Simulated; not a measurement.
# CuNiO2 (C2/m): reference runs, part 2 of 2

Earlier steps stand in the parts before.

**3. Single point, PBEsol, collinear spin, ferromagnetic start (atoms moved at random, drawn with an rms of 0.05 Å)**

input.yaml reads:

```yaml
crystal:
  lattice:
    - [2.746386, -1.432366, 0.0]
    - [2.746386, 1.432366, 0.0]
    - [-2.724884, 0.0, 5.002799]
  atoms:
    - { symbol: Cu, position: [0.014742, -0.012339, -7.4e-05], spin: 0.6 }
    - { symbol: Ni, position: [0.002179, 0.008435, 0.501772], spin: 1.0 }
    - { symbol: O, position: [0.443253, 0.433424, 0.740301] }
    - { symbol: O, position: [0.576688, 0.559162, 0.266372] }
kpoints:
  mp_grid: { grid: [11, 11, 6] }
scf:
  occupations: { method: fermi_dirac, width: 0.05 }
hamiltonian:
  xc: pbesol
  pseudopotentials: { kind: all_electron, lapw: { basis_error: 0.001 } }
magnetization:
  spin_polarized: true
output:
  forces: true
  stress: true
  eigenvalues: true
  populations: true
```

Potentials or basis: all-electron LAPW, scalar-relativistic.

Started as:

```console
$ dft run input.yaml --threads 4 --pin off --max-ram 12288MiB --backend cpu --events-out ev --progress --plain --runs-dir out
```

The program printed:

```text
Warning: RAYON_NUM_THREADS=4 ignored (pool sized by the plan → 4); use --threads N
Cu: projections on atomic orbitals take those of the free atom 1s2 2s2 2p6 3s2 3p6 3d10 4s1, of charge +0.00 (hamiltonian.pseudopotentials.projection_atoms)
Ni: projections on atomic orbitals take those of the free atom 1s2 2s2 2p6 3s2 3p6 3d8 4s2, of charge +0.00 (hamiltonian.pseudopotentials.projection_atoms)
O: projections on atomic orbitals take those of the free atom 1s2 2s2 2p4, of charge +0.00 (hamiltonian.pseudopotentials.projection_atoms)
LAPW: plane waves up to 10.747 Å⁻¹, error target 1.0e-3 eV per atom; small_component_spin mean_spin; O in spheres of 0.874 Å, 8 of its electrons in bands, Dirac shells []; Ni in spheres of 1.075 Å, 18 of its electrons in bands, Dirac shells []; Cu in spheres of 1.075 Å, 19 of its electrons in bands, Dirac shells [] (how accurate: hamiltonian.pseudopotentials.lapw.basis_error, Limitations)
Engine: dft, aarch64-unknown-linux-gnu
Pseudopotentials: kind: all_electron
Pseudopotential: Cu, LAPW, valence charge 19, lapw/all_electron/scalar/gaussian/Cu, Koelling and Harmon's equation, gaussian nucleus
Pseudopotential: Ni, LAPW, valence charge 18, lapw/all_electron/scalar/gaussian/Ni, Koelling and Harmon's equation, gaussian nucleus
Pseudopotential: O, LAPW, valence charge 8, lapw/all_electron/scalar/gaussian/O, Koelling and Harmon's equation, gaussian nucleus
Functional definition: PBEsol
  exchange = pbesol_x
  correlation = pbesol_c
Crystal: 4 atoms, lattice volume = 39.360 Å³
Basis set: ecut = 440.04625168970597 eV, 813 PW (Γ), FFT grids on a1−a2, a2, a1+a3, exchange–correlation at level 2
Bands: 33, of which v1, the nominal top of the filled ones, is band 27 counted from 1 (26 counted from 0)
Symmetry: 1 space group operations
Space group: P1 (ITA 1), of the structure as read, at distance tolerance 3.4e-5 Å
Magnetic group: BNS 1.1 (UNI 1), of the structure as read, at distance tolerance 3.4e-5 Å
k-points: 364 of 726 (time reversal used)
Non-local potential: Cu, projectors of the file, none
Non-local potential: Ni, projectors of the file, none
Non-local potential: O, projectors of the file, none
Initial density: superposition of atomic densities (chi_scale 0.1, normalization cell, long waves kept (reshape's long-wave potential 0.05 eV rms))
[... 35 lines left out ...]
SCF converged after 22 iterations
Magnetization: 1.0132 μB (27.0066 up, 25.9934 down)
Absolute magnetization: 1.9053 μB (∫|ρ↑−ρ↓|)
Spin contamination: 0.4223 ħ² per cell (⟨S²⟩ above its minimum at these occupations)
Per-site moments (μB) at R_I (Å): [(-0.35618542258416674, 1.0748039110287604), (1.2809323225647606, 1.0748039110287604), (0.03154674242001487, 0.874468922788066), (0.04030381520944326, 0.874468922788066)]
Free energy (F): -90426.791531 eV
Harris-Foulkes:  -90426.791531 eV  (|F-HF|=2.75e-9)
Internal energy: -90426.786760 eV  (E = F + TS)
E sigma→0 (E₀):  -90426.789146 eV
Entropy (-TS):   -0.004771 eV (-1.193 meV/atom)
Fermi energy:    12.570192 eV
--- Per-component energies (eV) ---
  E_band       = -2746.065123
  E_kinetic    = 91836.529605
  E_xc         = -3947.377855
  E_electrostatic = -178315.938510  (all electrons and nuclei)
  E_smearing   = -0.004771  (= −TS)
  E_closure    = 0.000000  (closes the sum)
  E_atoms      = -90401.944461  (free atoms, spherical and without spin; not in F)
  Σ components = -90426.791531   (vs F -90426.791531, Δ=0.00e0)
  Basis errors (estimates in eV, not in F): energy 4.3e-4 per atom: plane waves 3.7e-4 (2.1e-4 summed), levels above the bands 1.2e-104, relativity 7.1e-8, radial functions 6.3e-5, core shells 2.3e-8; eigenvalues (radial functions only) 9.4e-6; not estimated: angular momenta, meshes, grids; target (lapw.basis_error) 1.0e-3; muffin-tin radii O 0.874 Å, Ni 1.075 Å, Cu 1.075 Å
--- Forces (eV/Å), atoms counted from 1 ---
  atom   1  Cu    -0.02971990     0.21698943     0.19748951
  atom   2  Ni    -0.07675677    -0.14387976    -0.01497613
  atom   3  O     -0.23842891    -0.07444368    -0.77305262
  atom   4  O      0.34490623     0.00133435     0.59053388
  max |Σ_I F_I| component: 5.36e-6 eV/Å
--- Stress (GPa, compression-positive) ---
      -10.652011      -0.080427      -0.599581
       -0.080427     -10.050272       0.060241
       -0.599581       0.060241     -10.555099
  P = ⅓ Tr σ = -10.4191 GPa (-104.191 kbar)
--- Band table (eV; the first three rows and the last of 728) ---
  k-point 0 ↑: bands = ["-492.2346", "-492.2245", "-99.3020", "-91.2052", "-56.9163", "-56.9104", "-56.7032", "-51.7743", "-51.7298", "-51.6811", "-7.1203", "-5.8180", "4.7175", "7.1714", "7.4890", "9.6220", "9.7253", "9.7736", "9.7980", "10.0034", "10.1652", "10.2948", "10.3251", "10.7625", "10.8232", "11.3500", "12.6411", "13.7559", "14.1391", "18.4039", "21.4761", "25.9547", "28.4213"]
  k-point 1 ↑: bands = ["-492.2346", "-492.2245", "-99.3020", "-91.2052", "-56.9163", "-56.9104", "-56.7032", "-51.7743", "-51.7298", "-51.6811", "-7.0469", "-5.9214", "4.9699", "7.2601", "7.5300", "9.0325", "9.2055", "9.3578", "10.0110", "10.0861", "10.2835", "10.4867", "10.6966", "10.7721", "10.9469", "11.2980", "12.5830", "13.6382", "14.5749", "18.1710", "21.8061", "26.1161", "27.9434"]
  k-point 2 ↑: bands = ["-492.2346", "-492.2245", "-99.3020", "-91.2052", "-56.9163", "-56.9104", "-56.7032", "-51.7743", "-51.7298", "-51.6811", "-6.8400", "-6.1869", "5.6735", "7.5152", "7.6173", "7.9373", "8.5301", "8.9837", "10.1198", "10.2853", "10.3242", "10.4915", "10.6994", "11.0712", "11.1615", "11.5709", "12.3999", "13.3325", "15.5515", "17.5416", "22.6554", "26.0743", "26.6688"]
  k-point 363 ↓: bands = ["-492.2019", "-492.1840", "-99.7838", "-89.5953", "-57.5465", "-57.5273", "-56.8756", "-50.2010", "-50.1683", "-50.1385", "-5.7420", "-5.5988", "5.1835", "6.2560", "7.2148", "7.6149", "7.8510", "8.7105", "9.9067", "10.4155", "10.7223", "10.8887", "11.1668", "11.7485", "11.9689", "12.2107", "13.5565", "14.1036", "18.2029", "19.4793", "21.2847", "22.5581", "24.5042"]
--- Löwdin populations: 4 sites ---
  site symbol       q [e]    m [muB]
     0     Cu     27.9984    -0.3244
     1     Ni     26.9324     1.2598
     2      O      8.9181     0.0344
     3      O      8.9155     0.0475
  spilling = 0.003228 (of n_electrons = 73.000000)
```

populations.tsv:

```text
# site	symbol	l	j	q_up	q_dn
# orbitals = lowdin
# n_electrons = 73.000000
# spilling = 0.003228
# projection_atom_Cu: 1s2 2s2 2p6 3s2 3p6 3d10 4s1
# projection_atom_Ni: 1s2 2s2 2p6 3s2 3p6 3d8 4s2
# projection_atom_O: 1s2 2s2 2p4
0	Cu	0_1S	-	0.999997	0.999997
0	Cu	0_2S	-	0.999859	0.999857
0	Cu	0_3S	-	0.996121	0.996078
0	Cu	0_4S	-	0.293450	0.274996
0	Cu	1_2P	-	2.999998	2.999998
0	Cu	1_3P	-	2.999550	2.999391
0	Cu	2_3D	-	4.547987	4.891073
1	Ni	0_1S	-	0.999997	0.999997
1	Ni	0_2S	-	0.999855	0.999858
1	Ni	0_3S	-	0.996374	0.996525
1	Ni	0_4S	-	0.250394	0.252268
1	Ni	1_2P	-	2.999997	2.999998
1	Ni	1_3P	-	2.999396	2.999395
1	Ni	2_3D	-	4.850116	3.588258
2	O	0_1S	-	0.999624	0.999613
2	O	0_2S	-	0.931200	0.924219
2	O	1_2P	-	2.545405	2.518007
3	O	0_1S	-	0.999633	0.999617
3	O	0_2S	-	0.932248	0.924265
3	O	1_2P	-	2.549592	2.510136
```

Run time: 6.7 min. Hardware: 4 threads of Arm Neoverse V2, shared host; peak memory 2.6 GiB.

What came out:

| Property | Result |
| --- | --- |
| Free energy | -90426.7915 eV |
| Pressure | -10.4 GPa |
| Largest force | 0.812 eV/Å |
| Band gap on the k mesh | none (metal or under the smearing width) |
| Net moment | 1.01 μB per cell |
| Absolute moment | 1.91 μB per cell |
| Site moments | Cu -0.36; Ni +1.28; O +0.03, +0.04 μB |
| Loewdin charges | Cu +1.00; Ni +1.07; O -0.92 e |

Forces in eV/Å, atoms in the order of the input:
```
Cu  -0.030  0.217  0.197
Ni  -0.077 -0.144 -0.015
O   -0.238 -0.074 -0.773
O    0.345  0.001  0.591
```

Caveat: the atomic charges don't sum to the cell's charge; semilocal functionals often make such compounds metallic where correlation or magnetic order opens a gap, which also shifts bond lengths; the starting moments weren't kept.
